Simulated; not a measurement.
# GdCu$_{5}$: levels along high-symmetry lines

```xyz
6
Lattice="5.0180 0.0000 0.0000 -2.5090 4.3457 0.0000 0.0000 0.0000 4.1170" Properties=species:S:1:pos:R:3 pbc="T T T"
Gd    0.0000    0.0000    0.0000
Cu    0.0000    2.8971    0.0000
Cu    2.5090    1.4486    0.0000
Cu    2.5090    0.0000    2.0585
Cu    1.2545    2.1729    2.0585
Cu   -1.2545    2.1729    2.0585
```

Atoms are numbered in the order listed.

The cell is COD entry 2311047, as deposited and not checked against the literature; nothing was relaxed.

Where the f shell is localised, expect the real compound to differ from this run without U.

The magnetic state is the one reached from the start moments; no search over orders was made, so it needn't be the ground state.

No spin–orbit coupling, which matters for the heavy atoms here.

These are results of DFT, PBE, all-electron LAPW, scalar-relativistic, not measurements.

Numerical set-up: a Γ-centred 8×8×8 k mesh, Fermi–Dirac smearing of 0.03 eV, basis error target 1 meV/atom, spin-polarised from start moments Gd1 7 μB, ending with a cell moment of 7.26 μB.

Points in fractions of the reciprocal vectors of this cell: Γ (0, 0, 0), M (0.5, 0, 0), K (0.333, 0.333, 0), A (0, 0, 0.5), L (0.5, 0, 0.5), H (0.333, 0.333, 0.5). The path joins them by straight lines in the order Γ–M–K–Γ–A–L–H–A–L; legs that retrace an earlier one aren't tabulated. Energies are in eV from the Fermi level.

(1) Metal or insulator at this level of theory?

(2) Tabulate bands 58 to 65 of the spin-down channel, counted from the lowest band of the run, along the path.

Results:

(1) No gap opens: metallic or semimetallic.

(2) 
| k (1/Å) | point | band 58 | band 59 | band 60 | band 61 | band 62 | band 63 | band 64 | band 65 |
| --- | --- | --- | --- | --- | --- | --- | --- | --- | --- |
| 0.00 | Γ | -1.74 | -1.63 | -0.73 | -0.05 | 0.10 | 0.10 | 0.41 | 0.41 |
| 0.18 |  | -1.74 | -1.74 | -1.27 | 0.05 | 0.07 | 0.26 | 0.45 | 0.46 |
| 0.36 |  | -2.02 | -1.87 | -1.74 | -0.17 | 0.01 | 0.31 | 0.49 | 0.55 |
| 0.54 |  | -2.27 | -2.22 | -1.74 | -0.60 | 0.03 | 0.51 | 0.52 | 0.55 |
| 0.72 | M | -2.38 | -2.31 | -1.74 | -0.75 | 0.05 | 0.52 | 0.55 | 0.57 |
| 0.83 |  | -2.40 | -2.29 | -1.74 | -1.03 | 0.28 | 0.52 | 0.55 | 0.57 |
| 0.93 |  | -2.38 | -2.25 | -1.73 | -1.44 | 0.50 | 0.53 | 0.54 | 0.57 |
| 1.04 |  | -2.33 | -2.22 | -1.73 | -1.73 | 0.53 | 0.54 | 0.56 | 0.58 |
| 1.14 | K | -2.26 | -2.26 | -1.83 | -1.73 | 0.53 | 0.53 | 0.57 | 0.59 |
| 1.35 |  | -2.42 | -2.09 | -1.73 | -1.58 | 0.51 | 0.53 | 0.56 | 0.57 |
| 1.56 |  | -2.18 | -1.84 | -1.74 | -0.89 | 0.39 | 0.47 | 0.47 | 0.57 |
| 1.77 |  | -1.78 | -1.74 | -1.36 | -0.09 | 0.10 | 0.39 | 0.40 | 0.49 |
| 1.98 | Γ | -1.74 | -1.63 | -0.73 | -0.05 | 0.10 | 0.10 | 0.41 | 0.41 |
| 2.17 |  | -1.85 | -1.63 | -0.77 | -0.70 | 0.04 | 0.04 | 0.41 | 0.41 |
| 2.36 |  | -2.10 | -2.04 | -1.63 | -0.59 | -0.14 | -0.14 | 0.40 | 0.40 |
| 2.55 |  | -1.91 | -1.91 | -1.63 | -0.42 | -0.42 | -0.36 | 0.36 | 0.36 |
| 2.74 | A | -1.72 | -1.72 | -1.63 | -0.59 | -0.59 | -0.18 | 0.32 | 0.32 |
| 2.92 |  | -1.80 | -1.78 | -1.68 | -0.60 | -0.56 | -0.41 | 0.38 | 0.42 |
| 3.10 |  | -2.03 | -2.02 | -1.70 | -1.23 | -0.71 | 0.01 | 0.47 | 0.56 |
| 3.28 |  | -2.21 | -1.84 | -1.70 | -1.63 | -1.01 | 0.31 | 0.50 | 0.56 |
| 3.46 | L | -2.17 | -1.79 | -1.70 | -1.63 | -1.29 | 0.37 | 0.50 | 0.57 |
| 3.57 |  | -2.15 | -1.83 | -1.73 | -1.58 | -1.27 | 0.32 | 0.45 | 0.56 |
| 3.67 |  | -2.11 | -1.95 | -1.80 | -1.47 | -1.21 | 0.12 | 0.29 | 0.56 |
| 3.77 |  | -2.08 | -2.05 | -1.89 | -1.32 | -1.13 | -0.24 | 0.18 | 0.56 |
| 3.88 | H | -2.11 | -1.98 | -1.98 | -1.16 | -1.16 | -0.44 | 0.14 | 0.56 |
| 4.09 |  | -2.13 | -1.95 | -1.79 | -1.64 | -0.87 | -0.08 | 0.21 | 0.56 |
| 4.30 |  | -1.95 | -1.85 | -1.83 | -1.39 | -0.67 | -0.01 | 0.30 | 0.56 |
| 4.50 |  | -1.86 | -1.75 | -1.71 | -0.66 | -0.60 | -0.37 | 0.33 | 0.49 |
| 4.71 | A | -1.72 | -1.72 | -1.63 | -0.59 | -0.59 | -0.18 | 0.32 | 0.32 |

The run behind this (6 atoms in its input) needed 4.1 min of wall time on 2 threads (processor not recorded). The program was a development build.
